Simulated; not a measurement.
# Bi2Se3 (Paraguanajuatite) (R-3m): further runs, part 2 of 2

Earlier steps stand in the parts before.

### 4 Relaxation of cell and atoms, r2SCAN

The input, input.yaml:

```yaml
crystal:
  lattice:
    - [2.0715, 1.1959810826, 9.5453333333]
    - [-2.0715, 1.1959810826, 9.5453333333]
    - [0.0, -2.3919621653, 9.5453333333]
  atoms:
    - { symbol: Bi, position: [0.5992, 0.5992, 0.5992] }
    - { symbol: Bi, position: [0.4008, 0.4008, 0.4008] }
    - { symbol: Se, position: [0.7883, 0.7883, 0.7883] }
    - { symbol: Se, position: [0.2117, 0.2117, 0.2117] }
    - { symbol: Se, position: [0.0, 0.0, 0.0] }
hamiltonian:
  xc: r2scan
  pseudopotentials: { kind: paw }
kpoints:
  mp_grid: { grid: [8, 8, 8] }
scf:
  occupations: { method: fermi_dirac, width: 0.05 }
output:
  forces: true
  stress: true
  eigenvalues: true
relax:
  f_tol: 0.01
  max_steps: 40
  cell: { stress_tol: 0.05 }
```

Potentials or basis: built-in PAW.

Launch:

```bash
$ dft run input.yaml --threads 2 --pin off --max-ram 5632MiB --backend cpu --events-out ev --progress --plain --runs-dir out
```

Standard output:

```text
Warning: RAYON_NUM_THREADS=2 ignored (pool sized by the plan → 2); use --threads N
basis.fft_grid_basis auto: the FFT boxes are laid along the combinations [[1, 0, -1], [0, 1, -1], [0, 0, 1]] of the cell's own vectors, 4.143, 4.143 and 9.840 Å long. The dense box has 32×32×72 points. Along the cell's own vectors, as sized, it would have 72×72×72, 5.06 times as many. Of the 12 symmetry operations that the crystal satisfies within crystal.symmetry.tolerance (time reversal apart; of a slab, those that keep its plane) the dense box along the cell's own vectors carries 12, and the one as laid loses 8 of those. basis.fft_grid_basis: typed keeps the cell's own vectors: state it where this run's energies or levels are differenced outside the engine with another run's, or held beside a run that keeps those vectors.
Engine: dft, aarch64-unknown-linux-gnu
Pseudopotentials: kind: paw
Pseudopotential: Bi, paw, valence charge 15, recommended cutoff 500 eV (meta_gga), Bi.paw
Pseudopotential: Se, paw, valence charge 16, recommended cutoff 500 eV (meta_gga), Se.paw
Functional definition: r2SCAN
  parameter k0 = 0.174
  parameter k1 = 0.065
  parameter a1 = 4.9479
  exchange = r2scan_x(k0 = k0, k1 = k1, a1 = a1)
  correlation = r2scan_c
Crystal: 5 atoms, lattice volume = 141.890 Å³
Basis set: ecut = 500 eV, 3587 PW (Γ), FFT grids on a1−a3, a2−a3, a3, exchange–correlation on 128×128×288 points (64 copies of the dense FFT grid, shifted against one another)
Bands: 47, of which v1, the nominal top of the filled ones, is band 39 counted from 1 (38 counted from 0)
Symmetry: 12 space group operations
Space group: R-3m (ITA 166), of the structure as read, at distance tolerance 5.2e-5 Å
k-points: 65 of 512
Non-local potential: Bi, projectors of the file, l = 0: 2, l = 1: 2, l = 2: 2, l = 3: 2
Non-local potential: Se, projectors of the file, l = 0: 2, l = 1: 2, l = 2: 3, l = 3: 1
PAW form: soft (Blöchl's): semilocal exchange-correlation on the pseudo side does not see the compensation charge
[... 113 lines left out ...]
  atom   2  Bi     0.00000000     0.00000000    -0.00002883
  atom   3  Se     0.00000000     0.00000000    -0.00383013
  atom   4  Se     0.00000000    -0.00000000     0.00383013
  atom   5  Se    -0.00000000    -0.00000000    -0.00000000
  max |Σ_I F_I| component: 2.02e-28 eV/Å
--- Stress (GPa, compression-positive) ---
        0.024685       0.000000      -0.000000
        0.000000       0.024685      -0.000000
       -0.000000      -0.000000       0.028623
  P = ⅓ Tr σ = 0.0260 GPa (0.260 kbar)
--- Band table (eV; the first three rows and the last of 65) ---
  k-point 0: bands = ["-40.1192", "-40.1192", "-40.1192", "-40.1192", "-40.1052", "-40.1052", "-40.1050", "-40.1050", "-40.0984", "-40.0984", "-39.9952", "-39.9878", "-39.9878", "-39.9569", "-39.9569", "-15.9623", "-15.9623", "-15.9604", "-15.9604", "-15.9521", "-15.9498", "-15.9410", "-15.9410", "-15.9385", "-15.9385", "-6.8223", "-6.2130", "-5.1568", "-1.8099", "-0.8189", "5.8433", "6.0299", "6.0299", "6.0312", "6.1628", "6.1628", "6.6923", "6.6923", "7.7312", "8.5358", "9.6725", "9.6725", "10.3377", "10.8421", "10.8421", "14.3892", "15.2748"]
  k-point 1: bands = ["-40.1192", "-40.1192", "-40.1192", "-40.1192", "-40.1052", "-40.1052", "-40.1050", "-40.1050", "-40.0984", "-40.0984", "-39.9952", "-39.9878", "-39.9878", "-39.9569", "-39.9569", "-15.9646", "-15.9623", "-15.9587", "-15.9568", "-15.9499", "-15.9476", "-15.9432", "-15.9415", "-15.9404", "-15.9385", "-6.6777", "-6.0835", "-5.0802", "-1.8845", "-1.0221", "4.9421", "5.1694", "5.6153", "5.7103", "6.0978", "6.5439", "6.6646", "6.9617", "7.3431", "9.2778", "9.9214", "10.0254", "10.3436", "10.9556", "11.2381", "14.0857", "14.6626"]
  k-point 2: bands = ["-40.1192", "-40.1192", "-40.1191", "-40.1191", "-40.1052", "-40.1052", "-40.1051", "-40.1050", "-40.0984", "-40.0984", "-39.9952", "-39.9878", "-39.9878", "-39.9569", "-39.9568", "-15.9716", "-15.9681", "-15.9514", "-15.9498", "-15.9495", "-15.9457", "-15.9427", "-15.9409", "-15.9397", "-15.9378", "-6.2594", "-5.7245", "-4.8938", "-2.1789", "-1.5716", "3.8121", "4.4781", "4.8805", "5.0865", "5.6054", "6.3310", "6.6263", "6.6820", "7.3983", "9.3966", "10.2609", "10.3740", "11.0176", "11.4510", "12.2422", "13.1514", "14.7679"]
  k-point 64: bands = ["-40.1192", "-40.1192", "-40.1192", "-40.1192", "-40.1052", "-40.1052", "-40.1050", "-40.1050", "-40.0984", "-40.0984", "-39.9952", "-39.9878", "-39.9878", "-39.9569", "-39.9569", "-15.9623", "-15.9623", "-15.9604", "-15.9604", "-15.9521", "-15.9498", "-15.9410", "-15.9410", "-15.9385", "-15.9385", "-6.7541", "-6.3603", "-5.0240", "-2.0424", "-0.6039", "5.3964", "5.9842", "5.9842", "6.2654", "6.2654", "6.6110", "6.6174", "6.6174", "7.4447", "8.6967", "9.8149", "9.8149", "10.3024", "10.6787", "10.6787", "14.3971", "15.3098"]
--- Relaxed structure (5 steps of the walk, 5 accepted, 1 SCFs on fresh bases) ---
  F+E_penalty+E_count = -41258.64546085 eV   max|allowed force component| = 3.830e-3 eV/Å   (the final SCF, on the basis selected at the relaxed cell)
  cell:  # Å, volume = 150.7053 Å³
    - [2.08201827405261, 1.20205381096447, 10.036191270944952]
    - [-2.08201827405261, 1.20205381096447, 10.036191270944952]
    - [-4.9311568377293756e-33, -2.404107621981511, 10.036191270938655]
  atoms:
    - { symbol: Bi, position: [0.6021414311257027, 0.6021414311257027, 0.6021414311257026] }
    - { symbol: Bi, position: [0.3978585688742972, 0.3978585688742972, 0.39785856887429716] }
    - { symbol: Se, position: [0.7825885581046348, 0.7825885581046348, 0.7825885581046347] }
    - { symbol: Se, position: [0.21741144189536532, 0.21741144189536532, 0.21741144189536532] }
    - { symbol: Se, position: [-8.480978022111399e-20, -8.480978022111397e-20, -8.480978021736238e-20] }
```

It took 2.5 min on 2 threads of Arm Neoverse V2, shared host; peak memory 1 GiB.

What came out:

```
Free energy                            : -41258.6455 eV
Relaxed volume                         : 30.14 Å³/atom
Relaxed cell                           : a = 10.320 Å, b = 10.320 Å, c = 10.320 Å, α = 23.28°, β = 23.28°, γ = 23.28°
Space group after relaxing (to 0.05 Å) : R-3m (No. 166)
Energy gained by relaxing              : 9.8 meV/atom
Ionic steps                            : 6
Pressure after relaxing                : 0.0 GPa
Largest force after relaxing           : 0.004 eV/Å
Band gap on the k mesh                 : 0.80 eV, direct
```

Forces in eV/Å, atoms in the order of the input:
```
Bi   0.000  0.000  0.000
Bi   0.000  0.000  0.000
Se   0.000  0.000 -0.004
Se   0.000  0.000  0.004
Se   0.000  0.000  0.000
```

The path:
| step | energy change (eV) | largest force (eV/Å) | volume (Å³) |
| --- | --- | --- | --- |
| 1 | 0.0000 | 0.0796 | 141.89 |
| 2 | -0.0308 | 0.1046 | 150.08 |
| 3 | -0.0438 | 0.0964 | 149.39 |
| 4 | -0.0474 | 0.0249 | 150.42 |
| 5 | -0.0480 | 0.0037 | 150.71 |
| 6 | -0.0491 | 0.0038 | 150.71 |

Final structure:
```
CELL_PARAMETERS angstrom
2.08202 1.20205 10.03619
-2.08202 1.20205 10.03619
0.00000 -2.40411 10.03619
ATOMIC_POSITIONS crystal
Bi 0.60214 0.60214 0.60214
Bi 0.39786 0.39786 0.39786
Se 0.78259 0.78259 0.78259
Se 0.21741 0.21741 0.21741
Se 0.00000 0.00000 0.00000
```

Levels at points of the mesh, in eV from the valence-band top:
| k point | band 36 | band 37 | band 38 | band 39 | band 40 | band 41 | band 42 | band 43 |
| --- | --- | --- | --- | --- | --- | --- | --- | --- |
| (0.00, 0.00, 0.00) | -1.57 | -1.04 | -1.04 | 0.00 | 0.80 | 1.94 | 1.94 | 2.61 |
| (0.00, 0.00, -0.50) | -2.48 | -1.65 | -1.12 | -0.52 | 1.46 | 2.59 | 3.41 | 3.51 |
| (0.00, -0.50, -0.50) | -1.76 | -1.45 | -1.30 | -0.91 | 1.82 | 2.53 | 2.95 | 3.51 |
| (-0.50, -0.50, -0.50) | -1.12 | -1.11 | -1.11 | -0.29 | 0.97 | 2.08 | 2.08 | 2.57 |

Caveat: the plane-wave basis is chosen anew once the cell has moved, so the energies of steps on either side of that aren't comparable; spin-orbit coupling is left out, which as a rule narrows the gap of such compounds by several tenths of an eV; the PAW data sets come from PBE, with cores solved anew for the run's functional, which leaves a small shift of forces and pressure.

### 5 The runs side by side

```csv
level,cutoff (eV),gap on the mesh (eV),pressure (GPa),relaxed volume (Å³/atom)
revPBE,420,0.90,0.0,37.69
BLYP,420,0.83,0.0,43.29
r2SCAN,500,0.80,0.0,30.14
```

Alike in all rows: task relaxation of cell and atoms; potentials or basis built-in PAW; no spin polarisation; cell relaxed; k mesh 8 × 8 × 8; smearing fermi-dirac 0.05 eV.

Caveats: the plane-wave basis is chosen anew once the cell has moved, so the energies of steps on either side of that aren't comparable; spin-orbit coupling is left out, which as a rule narrows the gap of such compounds by several tenths of an eV; the PAW data sets come from PBE, with cores solved anew for the run's functional, which leaves a small shift of forces and pressure; the volume moved by over 15 % (some runs).

Total energies depend on the potentials used, so only differences within one code and one set of settings carry meaning.
